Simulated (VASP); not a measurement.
Crystal: Te2Pd.

```
Te Pd
1.0
     4.03650    0.00000    0.00000
    -2.01825    3.49571    0.00000
     0.00000    0.00000    5.12620
Te Pd
2 1
Direct
  0.33333 0.66667 0.25000
  0.66667 0.33333 0.75000
  0.00000 0.00000 0.00000
```

```yaml
Program: VASP 6.6.1
Task: relaxation of cell and atoms
Functional: LDA
Potentials_or_basis: VASP PAW LDA potentials, release 64 (Te, Pd)
Cutoff: 520 eV
k_mesh: 12 × 12 × 8
Occupations: gaussian, width 0.1 eV
Spin: no spin polarisation
```

At the start: pressure 0.4 GPa; volume 24.11 Å³/atom.

Where does the relaxation end?

Over 17 steps the energy falls by 18.1 meV/atom and the volume is 23.37 Å³/atom (-3.1 %); space group P-3m1 (No. 164, to 0.05 Å).

Step by step:
```
step  energy change (eV)  largest force (eV/Å)  pressure (GPa)  volume (Å³)
   1              0.0000                0.6023            0.42        72.33
   2             -0.0221                0.2516           -1.62        73.00
   3             -0.0232                0.1567           -2.16        73.19
   4             -0.0377                0.1163           -1.61        72.33
   5             -0.0533                0.0033           -0.09        70.31
   6             -0.0533                0.0030           -0.02        70.22
   7             -0.0537                0.0026           -0.01        70.19
   8             -0.0544                0.0024            0.04        70.08
   9             -0.0544                0.0027            0.05        70.04
  10             -0.0544                0.0027            0.06        70.04
  11             -0.0544                0.0090           -0.05        70.12
  12             -0.0544                0.0066           -0.01        70.08
  13             -0.0544                0.0061            0.00        70.08
  14             -0.0544                0.0063           -0.01        70.08
  15             -0.0544                0.0060            0.01        70.08
  16             -0.0544                0.0044            0.00        70.09
  17             -0.0544                0.0011            0.00        70.10
```

Final structure:
```
CELL_PARAMETERS angstrom
4.01121 0.00000 0.00000
-2.00561 3.47381 0.00000
0.00000 0.00000 5.03076
ATOMIC_POSITIONS crystal
Te 0.33333 0.66667 0.26801
Te 0.66667 0.33333 0.73199
Pd 0.00000 0.00000 0.00000
```

Run time: the LDA cell relaxation behind this (3 atoms in its input) took 16 min of wall time on one MPI rank of Intel Xeon Platinum 8488C (Sapphire Rapids). Command: `mpirun -np 1 vasp_std > vasp.out`. The host was shared, so the time is rough.
